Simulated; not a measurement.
# GeSe: relaxation of cell and atoms with HSE03

Crystal: GeSe.

```xyz
2
Lattice="0.0000 2.8085 2.8085 2.8085 0.0000 2.8085 2.8085 2.8085 0.0000" Properties=species:S:1:pos:R:3 pbc="T T T"
Se    2.8085    2.8085    2.8085
Ge    0.0000    0.0000    0.0000
```

Measurements of this composition are mostly on another form, of space group No. 62.

```yaml
Program: an electronic-structure code
Task: relaxation of cell and atoms
Functional: HSE03
Potentials_or_basis: built-in PAW
Cutoff: "420 eV (not typed: the program's choice for these potentials)"
k_mesh: 4 × 4 × 4
Occupations: fermi-dirac, width 0.05 eV
Spin: no spin polarisation
```

```json
{"Relaxed volume": "21.93 Å³/atom", "Relaxed cell": "a = 3.959 Å, b = 3.959 Å, c = 3.959 Å, α = 60.00°, β = 60.00°, γ = 60.00°", "Space group after relaxing (to 0.05 Å)": "Fm-3m (No. 225)", "Energy gained by relaxing": "0.2 meV/atom", "Ionic steps": "3", "Pressure after relaxing": "0.0 GPa"}
```

Step by step:
```
step  energy change (eV)  largest force (eV/Å)  volume (Å³)
   1              0.0000                0.0000        44.30
   2             -0.0005                0.0000        43.87
   3             -0.0005                0.0000        43.87
```

Final structure:
```xyz
2
Lattice="0.0000 2.7993 2.7993 2.7993 0.0000 2.7993 2.7993 2.7993 0.0000" Properties=species:S:1:pos:R:3 pbc="T T T"
Se    2.7993    2.7993    2.7993
Ge    0.0000    0.0000    0.0000
```

Levels at points of the mesh, in eV from the Fermi level:
```
             k point  band 13  band 14  band 15  band 16  band 17  band 18
  (0.00, 0.00, 0.00)    -2.93    -2.93    -2.93     4.42     4.42     4.42
 (0.00, 0.00, -0.50)    -2.69    -2.69    -0.01     0.01     0.58     0.58
(0.00, -0.50, -0.50)    -7.43    -4.97    -4.97     2.74     6.12     6.12
```

Wall time 38 s on 1 × NVIDIA H100 80GB HBM3 with 2 threads of AMD EPYC 7R13 Processor (Zen 3) (shared host), peak memory 1.6 GiB.

Caveat: the k mesh is coarse (spacing up to 0.48 Å⁻¹), so the values aren't converged, least of all with exact exchange; the plane-wave basis is chosen anew once the cell has moved, so the energies of steps on either side of that aren't comparable; the PAW data sets come from PBE, with cores solved anew for the run's functional, which leaves a small shift of forces and pressure.
